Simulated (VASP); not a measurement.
Input of a VASP 6.6.1 run:

File INCAR:

```
PREC = Accurate ; ENCUT = 600
EDIFF = 1E-6 ; ISMEAR = -1
SIGMA = 0.05 ; LREAL = F
LASPH = T ; NELM = 80
ALGO = Normal ; ISIF = 3
LWAVE = F ; LCHARG = F
GGA = PE ; IVDW = 2
IBRION = 2 ; NSW = 60
EDIFFG = -0.005
```

Contents of KPOINTS:

```
regular mesh
0
Gamma
  7 7 4
```

File POSCAR:

```
Mg3Sb2
1.0
    4.5820000000      0.0000000000      0.0000000000
   -2.2910000000      3.9681284001      0.0000000000
    0.0000000000      0.0000000000      7.2440000000
Sb Mg
2 3
Direct
    0.6666666667      0.3333333333      0.7650000000
    0.3333333333      0.6666666667      0.2350000000
    0.0000000000      0.0000000000      0.0000000000
    0.6666666667      0.3333333333      0.3700000000
    0.3333333333      0.6666666667      0.6300000000
```

Potentials or basis: VASP PAW PBE potentials, release 64 (Sb, Mg).

Run with:

```console
$ cat potpaw_PBE.64/Sb/POTCAR potpaw_PBE.64/Mg/POTCAR > POTCAR
$ mpirun -np 1 vasp_std > vasp.out
```

(1) What does it give for the band gap on the k mesh?

(2) Estimate the relaxed cell.

(3) Estimate the Hirshfeld charges.

Answers

(1) 0.37 eV, indirect (least direct gap 1.37 eV).

(2) a = 4.498 Å, b = 4.498 Å, c = 7.213 Å, α = 90.00°, β = 90.00°, γ = 120.00°.

(3) Sb -0.26; Mg +0.22, +0.15 e.

Caveat: spin-orbit coupling is left out, which moves the levels of the heavy elements; an odd mesh through Γ misses points on the zone boundary, where band edges often lie.

Run time: the VASP run behind this (5 atoms in its input) took 5 min of wall time on one MPI rank of AMD EPYC 9R45 (Zen 5). The host was shared, so the time is rough.
